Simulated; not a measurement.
Write the native input for the program that does the following.

| Item | Value |
| --- | --- |
| Task | phonons |
| Functional | PBEsol |
| Potentials or basis | all-electron LAPW, scalar-relativistic |
| Cutoff | 295 eV (chosen from the basis error) |
| Basis error allowed | 0.002 eV/atom |
| k mesh | 9 × 6 × 7 |
| Occupations | fermi-dirac, width 0.05 eV |
| Spin | no spin polarisation |

Crystal: B2Ru.

```
Ru B
1.0
     2.86500    0.00000    0.00000
     0.00000    4.64500    0.00000
     0.00000    0.00000    4.04500
Ru B
2 4
Direct
  0.50000 0.50000 0.15080
  0.00000 0.00000 0.84920
  0.50000 0.69100 0.63900
  0.50000 0.30900 0.63900
  0.00000 0.19100 0.36100
  0.00000 0.80900 0.36100
```

These files were run (other wordings do the same):

input.yaml

```yaml
crystal:
  lattice:
    - [2.865, 0.0, 0.0]
    - [0.0, 4.645, 0.0]
    - [0.0, 0.0, 4.045]
  atoms:
    - { symbol: Ru, position: [0.5, 0.5, 0.1508] }
    - { symbol: Ru, position: [0.0, 0.0, 0.8492] }
    - { symbol: B, position: [0.5, 0.691, 0.639] }
    - { symbol: B, position: [0.5, 0.309, 0.639] }
    - { symbol: B, position: [0.0, 0.191, 0.361] }
    - { symbol: B, position: [0.0, 0.809, 0.361] }
kpoints:
  mp_grid: { grid: [9, 6, 7] }
scf:
  occupations: { method: fermi_dirac, width: 0.05 }
hamiltonian:
  xc: pbesol
  pseudopotentials: { kind: all_electron, lapw: { basis_error: 0.002 } }
output: {}
phonons:
  method: fd
  supercell: [1, 1, 1]
```

Potentials or basis: all-electron LAPW, scalar-relativistic.

The run is started by

```sh
$ dft run input.yaml --threads 4 --pin off --max-ram 12288MiB --backend cpu --events-out ev --progress --plain --runs-dir out
```

Results of the run:

```
Largest force                 : 0.485 eV/Å
Band gap on the k mesh        : none (metal or under the smearing width)
Highest phonon frequency at Γ : 865 cm⁻¹
```

Caveat: a metal's response needs a denser mesh.

Run time: 12 min on 4 threads of Intel(R) Xeon(R) Processor @ 2.50GHz (Skylake/Cascade Lake), on a shared host, peak memory 1.3 GiB.
